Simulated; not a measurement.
The geometry is COD entry 9009033, unchecked; take it as a test cell.

An input for Ga$_{2}$Pt and the output that it gave: DFT, PBE, PAW with the program's default frozen-core files, scalar-relativistic.

```yaml
crystal:
  lattice:
    - [0.0, 2.9555, 2.9555]
    - [2.9555, 0.0, 2.9555]
    - [2.9555, 2.9555, 0.0]
  atoms:
    - { symbol: Ga, position: [0.25, 0.25, 0.25] }
    - { symbol: Ga, position: [0.75, 0.75, 0.75] }
    - { symbol: Pt, position: [0.0, 0.0, 0.0] }
kpoints:
  mp_grid: { grid: [12, 12, 12] }
  band_path:
    path:
      - [0.0, 0.0, 0.0]
      - [0.5, 0.0, 0.5]
      - [0.625, 0.25, 0.625]
      - [0.375, 0.375, 0.75]
      - [0.0, 0.0, 0.0]
      - [0.5, 0.5, 0.5]
      - [0.5, 0.25, 0.75]
      - [0.5, 0.0, 0.5]
    npoints: 8
scf:
  occupations: { method: fermi_dirac, width: 0.03 }
hamiltonian:
  xc: pbe
  pseudopotentials: { kind: paw }
output:
  forces: true
  stress: true
  eigenvalues: true
  efg: { contact_densities: true }
  populations: true
  bader: true
  dos: { projected: true, de: 0.2, e_range: [-14, 8] }
```

What the program printed:

```
Pt: output.efg is read without spin–orbit coupling, which moves field gradients at and beside such atoms by some per cent and up to a factor of two; PAW files take it under magnetization.noncollinear and magnetization.spin_orbit
Engine: dft
Pseudopotentials: kind: paw
Pseudopotential: Ga, paw, valence charge 13, recommended cutoff 420 eV (normal)
Pseudopotential: Pt, paw, valence charge 18, recommended cutoff 420 eV (normal)
Functional definition: PBE
  parameter kappa = 0.804
  parameter beta = 0.06672455060314922
  exchange = pbe_x(kappa = kappa, mu = beta*pi^2/3)
  correlation = pbe_c(beta = beta)
Crystal: 3 atoms, lattice volume = 51.632 Å³
Basis set: ecut = 420 eV, 965 PW (Γ), exchange–correlation on 60×60×60 points (8 copies of the dense FFT grid, shifted against one another)
Bands: 27, of which v1, the nominal top of the filled ones, is band 22 counted from 1 (21 counted from 0)
Symmetry: 48 space group operations
Space group: Fm-3m (ITA 225), of the structure as read, at distance tolerance 3.7e-5 Å
k-points: 72 of 1728
Non-local potential: Ga, projectors of the file, l = 0: 2, l = 1: 2, l = 2: 3, l = 3: 1
Non-local potential: Pt, projectors of the file, l = 0: 3, l = 1: 2, l = 2: 2, l = 3: 1
PAW form: soft (Blöchl's): semilocal exchange-correlation on the pseudo side does not see the compensation charge
PAW one-centre angular grid: Ga, 590 points (default); XC on 64 Gauss nodes
PAW one-centre angular grid: Pt, 590 points (default); XC on 64 Gauss nodes
Initial density: superposition of atomic densities (neutral atoms: chi_scale 0, normalization atom), corrected by the library's trained network
Initial wavefunctions: pseudopotential atomic-orbital guess
Functional: x = pbe(κ = 0.804, μ = 0.2195149727645171), c = pbe(β = 0.06672455060314922)
SCF iter   1: F=—  HF=-20090.725639 eV  |F-HF|=—  |Δ(HF+E_count)|=         —  Δρ=1.26e-3  dr2=4.37e-4  ethr=1.77e-3  ⟨swp⟩=5.9  Hψ=7712  notcnv=0
preconditioner: auto → LDOS  [metal: Δε(μ)=0.084 eV  Ē_g=14.898 eV  σ=0.030 eV  W_gap=0.48  n_scr=14 (ndim 8)  ℏωp=31.0 eV  f_vac=0.036  D(μ)=0.98/eV (n_scr^D=8)  β→1.0]
SCF iter   2: F=—  HF=-20090.726763 eV  |F-HF|=—  |Δ(HF+E_count)|=   1.12e-3  Δρ=6.90e-4  dr2=2.70e-4  ethr=9.94e-7  ⟨swp⟩=2.9  Hψ=4607  notcnv=0  defer=4
SCF iter   3: F=—  HF=-20090.726692 eV  |F-HF|=—  |Δ(HF+E_count)|=   7.16e-5  Δρ=1.62e-4  dr2=7.80e-6  ethr=6.14e-7  ⟨swp⟩=2.0  Hψ=3188  notcnv=0  defer=4
SCF iter   4: F=—  HF=-20090.726685 eV  |F-HF|=—  |Δ(HF+E_count)|=   6.19e-6  Δρ=6.29e-5  dr2=1.20e-6  ethr=1.77e-8  ⟨swp⟩=2.0  Hψ=3190  notcnv=0  defer=4
iter 5 did not close the SCF: its close was put off for the readings that it lacked (scf_convergence_deferred on its scf_iter line)
SCF iter   5: F=-20090.726685 eV  HF=-20090.726685 eV  |F-HF|=9.68e-10  |Δ(HF+E_count)|=   6.13e-7  Δρ=1.20e-5  dr2=7.72e-8  ethr=2.73e-9  ⟨swp⟩=2.0  Hψ=3188  notcnv=0  defer=4
SCF iter   6: F=-20090.726685 eV  HF=-20090.726685 eV  |F-HF|=2.32e-9  |Δ(HF+E_count)|=   2.97e-8  Δρ=2.63e-6  dr2=3.62e-9  ethr=1.75e-10  ⟨swp⟩=3.6  Hψ=6820  notcnv=0
SCF 1 converged in 6 iterations: F = -20090.726685 eV  dr2 = 3.62e-9
  greatest PAW one-centre occupation: 1.000 electrons in one spin orbital (limit 2), on the Pt atom at site 2 (counted from 0), in its partial waves of l = 0
NSCF: frozen V_eff on 57 k-points
SCF converged after 6 iterations
Free energy (F): -20090.726685 eV
Harris-Foulkes:  -20090.726685 eV  (|F-HF|=2.32e-9)
Internal energy: -20090.723641 eV  (E = F + TS)
E sigma→0 (E₀):  -20090.725163 eV
Entropy (-TS):   -0.003044 eV (-1.015 meV/atom)
Fermi energy:    13.897505 eV
--- Per-component energies (eV) ---
  E_band       = -273.026783
  E_kinetic    = 872.889725
  E_local      = -5575.737316  (includes V_loc(G=0)·N_el)
  E_nonlocal   = 1048.658464
  E_hartree    = 2458.280444
  E_xc         = -401.747919
  E_vxc        = -421.303138  (∫ρ·V_xc dr)
  E_paw        = -13433.190368  (= ΣΔE_a)
  E_vpaw       = -1114.095044  (= ΣTr[D̂ρ^β])
  E_aug_tail   = 0.000013  (compensation charges beyond the density's cutoff)
  E_ewald      = -5059.876682
  E_smearing   = -0.003044  (= −TS)
  E_closure    = 0.000000  (closes the sum)
  Σ components = -20090.726685   (vs F -20090.726685, Δ=0.00e0)
--- Forces (eV/Å), atoms counted from 1 ---
  atom   1  Ga     0.00000000     0.00000000     0.00000000
  atom   2  Ga    -0.00000000    -0.00000000     0.00000000
  atom   3  Pt    -0.00000000     0.00000000    -0.00000000
  max |Σ_I F_I| component: 4.63e-17 eV/Å
--- Stress (GPa, compression-positive) ---
        6.236415       0.000000       0.000000
       -0.000000       6.236415       0.000000
        0.000000      -0.000000       6.236415
  P = ⅓ Tr σ = 6.2364 GPa (62.364 kbar)
--- PAW observables at the nuclei: V_zz in 10²¹ V/m², potentials from the cell's mean, atoms counted from 1 ---
  atom   1  Ga V_zz =    +0.000000   η = 0.0000   by run symmetry: forbidden
            electrostatic potential = -4138.271199 V   contact ρ = 187417.809882 e/Å³
  atom   2  Ga V_zz =    +0.000000   η = 0.0000   by run symmetry: forbidden
            electrostatic potential = -4138.271199 V   contact ρ = 187417.809882 e/Å³
  atom   3  Pt V_zz =    -0.000000   η = 0.0000   by run symmetry: forbidden
            electrostatic potential = -16117.116114 V   contact ρ = 12084687.831059 e/Å³
--- Band table (eV; the first three rows and the last of 72) ---
  k-point 0: bands = ["-84.8947", "-39.1467", "-39.1467", "-39.1467", "-1.1933", "-1.1933", "-1.0871", "-1.0871", "-1.0871", "-0.9158", "-0.9158", "-0.9158", "-0.7774", "-0.7774", "2.7132", "8.8039", "8.8039", "8.8039", "10.5218", "10.5218", "14.0064", "19.0814", "19.0814", "19.0814", "19.0825", "19.0825", "19.0825"]
  k-point 1: bands = ["-84.8947", "-39.1469", "-39.1467", "-39.1467", "-1.1861", "-1.1861", "-1.0893", "-1.0843", "-1.0843", "-0.9185", "-0.9185", "-0.9156", "-0.7848", "-0.7848", "2.8118", "8.6680", "8.8455", "8.8455", "10.5013", "10.5013", "14.1541", "17.2903", "18.2351", "18.2351", "19.6781", "19.6781", "19.7264"]
  k-point 2: bands = ["-84.8947", "-39.1474", "-39.1468", "-39.1468", "-1.1651", "-1.1651", "-1.0925", "-1.0759", "-1.0759", "-0.9264", "-0.9264", "-0.9181", "-0.8065", "-0.8065", "3.1033", "8.3274", "8.9572", "8.9572", "10.4571", "10.4571", "14.1883", "15.8916", "17.3773", "17.3773", "19.2324", "19.6438", "19.6438"]
  k-point 71: bands = ["-84.8947", "-39.1486", "-39.1486", "-39.1477", "-1.0959", "-1.0959", "-1.0959", "-1.0530", "-0.9919", "-0.9919", "-0.9744", "-0.9273", "-0.8874", "-0.8874", "6.9945", "6.9945", "8.4758", "8.8343", "10.3283", "10.8109", "11.0031", "11.0031", "12.9219", "18.7880", "18.7880", "21.1094", "21.2872"]
--- Löwdin populations: 3 sites ---
  site symbol       q [e]
     0     Ga     13.1366
     1     Ga     13.1366
     2     Pt     17.6034
  spilling = 0.002804 (of n_electrons = 44.000000)
--- Bader charges: 3 sites ---
  site symbol  charge [e]  shift [e]
     0     Ga      0.6644     0.0003
     1     Ga      0.6644     0.0003
     2     Pt     -1.3287     0.0006
  estimated error of the sums over rays = 4.4e-4 e
```

The run behind this (3 atoms in its input) needed 28 s on one thread (processor not recorded). The program was a development build.
